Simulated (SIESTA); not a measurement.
Set up this calculation in SIESTA 5.4.2, as an ASE script.

```
Task                : single point
Functional          : PBE
Dispersion          : D4
Potentials or basis : PseudoDojo 0.4 standard (PBE files)
Basis               : DZP (energy shift 0.003 Ry)
Grid cutoff         : 800 Ry
Energy shift        : 0.003 Ry
k mesh              : 4 × 6 × 6
Occupations         : fermi-dirac, width 0.05 eV
Spin                : no spin polarisation
Dispersion by       : outside library
```

The structure of SiO2 lies in POSCAR:

```
SiO2
1.0
    8.2770600300      0.0000000000      0.0000000000
    0.0000000000      4.4043379700      2.4810154021
    0.0000000000     -4.4043379700      2.4810154021
Si O
4 8
Direct
    0.0626709400      0.6597634300      0.3313265200
    0.5626709400      0.3313265200      0.6597634300
    0.4373290600      0.6597634300      0.3313265200
    0.9373290600      0.3313265200      0.6597634300
    0.9566802700      0.9680721200      0.5346744700
    0.5000000000      0.3965832200      0.3965832200
    0.0433197300      0.5346744700      0.9680721200
    0.7500000000      0.4263874800      0.7387680100
    0.4566802700      0.5346744700      0.9680721200
    0.2500000000      0.7387680100      0.4263874800
    0.5433197300      0.9680721200      0.5346744700
    0.0000000000      0.3965832200      0.3965832200
```

The cell comes from a database or a generator and needn't be the stable form of this composition.

The input as run:

run.py

```python
from ase.io import read
from ase.calculators.siesta import Siesta
from ase.units import Ry, GPa
from ase.calculators.mixing import SumCalculator
from dftd4.ase import DFTD4

atoms = read("POSCAR")

fdf = {
    'SCFMustConverge': False,
    'OccupationFunction': 'FD',
    'ElectronicTemperature': '0.05 eV',
    'MaxSCFIterations': '120',
    'SCF.Mixer.Method': 'Pulay',
    'SCF.Mixer.Weight': '0.25',
    'SCF.Mixer.History': '8',
    'SCF.DM.Tolerance': '5.0e-05',
    'SCF.H.Tolerance': '1.0e-03 eV',
    'WriteForces': 'true',
    'Charge.Mulliken': 'end',
}
calc = Siesta(
    label="SiO2",
    command="siesta < PREFIX.fdf > PREFIX.out",
    pseudo_path="pseudos",
    pseudo_qualifier="",
    xc=('GGA', 'PBE'),
    basis_set="DZP",
    mesh_cutoff=800 * Ry,
    energy_shift=0.003 * Ry,
    kpts=[4, 6, 6],
    spin="non-polarized",
    fdf_arguments=fdf,
)
disp = DFTD4(method="PBE")
atoms.calc = SumCalculator([calc, disp])

print(f"energy = {atoms.get_potential_energy():.6f} eV")
free = (calc.get_potential_energy(atoms, force_consistent=True) + disp.get_potential_energy(atoms))
print(f"free energy = {free:.6f} eV")
print("forces (eV/A):")
print(atoms.get_forces(apply_constraint=False).round(6))
print("stress (GPa, Voigt order, tension positive):", (atoms.get_stress() / GPa).round(4))
```

Potentials or basis: PseudoDojo 0.4 standard (PBE files), DZP (energy shift 0.003 Ry).

Run with:

```bash
$ python run.py
```

Results of the run:

* Pressure: 5.6 GPa
* Largest force: 0.648 eV/Å
* Band gap on the k mesh: 6.55 eV, direct
* Dispersion energy per atom: -0.139 eV

Caveat: the basis of atomic orbitals isn't converged, which shifts pressures, moduli and gaps.

Wall time 3.8 min on 1 thread of AMD EPYC 7R43 64-Core Processor (Zen 3) (shared host), peak memory 0.75 GiB.
